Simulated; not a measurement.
# Competing spin states in Cr3Se4

```yaml
crystal:
  lattice:
    - [6.56641, -1.80350, 0.00000]
    - [6.56641, 1.80350, 0.00000]
    - [-5.67526, 0.00000, 11.24727]
  atoms:
    - { symbol: Cr, position: [0.50000, 0.50000, 0.25000] }
    - { symbol: Cr, position: [0.24000, 0.24000, 0.10900] }
    - { symbol: Cr, position: [0.76000, 0.76000, 0.39100] }
    - { symbol: Se, position: [0.86600, 0.86600, 0.26500] }
    - { symbol: Se, position: [0.13400, 0.13400, 0.23500] }
    - { symbol: Se, position: [0.37900, 0.37900, 0.02500] }
    - { symbol: Se, position: [0.62100, 0.62100, 0.47500] }
    - { symbol: Cr, position: [0.50000, 0.50000, 0.75000] }
    - { symbol: Cr, position: [0.24000, 0.24000, 0.60900] }
    - { symbol: Cr, position: [0.76000, 0.76000, 0.89100] }
    - { symbol: Se, position: [0.86600, 0.86600, 0.76500] }
    - { symbol: Se, position: [0.13400, 0.13400, 0.73500] }
    - { symbol: Se, position: [0.37900, 0.37900, 0.52500] }
    - { symbol: Se, position: [0.62100, 0.62100, 0.97500] }
```

All energies were calculated with an electronic-structure code (PBE; 420 eV; 6×6×2 Γ-centred mesh; fermi-dirac occupations of width 0.050 eV). The atoms are fixed and numbered as listed; spin is collinear, without spin-orbit coupling.

Different starts of the self-consistent cycle ended in different solutions. Their moments in μB:

```
state   Cr1   Cr2    Cr3    Cr8    Cr9   Cr10  other atoms together  size of the net moment a cell
    A  3.02  2.82  -2.58   3.02  -2.60  -2.44                  0.00                           1.47
    B  3.09  2.91   2.91   3.09   2.91   2.91                 -0.69                          19.34
    C  0.00  0.00   0.00   0.00   0.00   0.00                  0.00                           0.00
    D  2.99  2.70   2.70  -2.99  -2.70  -2.70                  0.00                           0.00
    E  2.99  2.78  -2.75  -2.99  -2.78   2.75                  0.00                           0.00
    F  3.02  2.68  -2.62  -3.02   2.62  -2.68                  0.00                           0.00
```

Site moments are taken in small spheres that don't touch (radius about 0.4 of the atom's shortest bond), so those of the magnetic atoms read low, and they needn't add up to the net moment. State C was run without spin polarisation.

Rank the states by energy at zero smearing.

State B (parallel moments) comes first by a margin too small to trust; F (antiparallel, compensated) lies 4.0 meV above it, D (antiparallel, compensated) lies 5.6 meV above it, A (antiparallel, not compensated) lies 8.7 meV above it, E (antiparallel, compensated) lies 10.1 meV above it, C (without moments) lies 371 meV above it, all counted an atom of the cell. The two lowest differ by only 9.3 meV for each atom with a column above, which mesh or functional could overturn.

How much does the cell gain by forming moments?

371 meV an atom of the cell, or 865 meV for each Cr atom, against state C, which has none. In a metal like this the level decides whether moments form at all, so this is no ordering energy.

Of 5 runs begun from atoms with typed moments, each in a different pattern, 1 ended in state B: one start isn't enough to call a state the ground state.

The cell is that of a Crystallography Open Database entry, unchanged but doubled along one cell vector so that moments can oppose.

Caveats: only orders that fit this cell and collinear spins were tried, so the true order may need a larger cell or canted moments; atoms and cell are not relaxed, and each state would relax in its own way; semilocal functionals without U often misplace the states of 3d oxides, halides and chalcogenides; a gapless lowest state in a 3d oxide, halide or chalcogenide is often a failure of the level, in order as well as gap; the k mesh is coarse, so differences of a few meV are uncertain where a state is a metal; one start a pattern, so a lower state of the same pattern may exist.
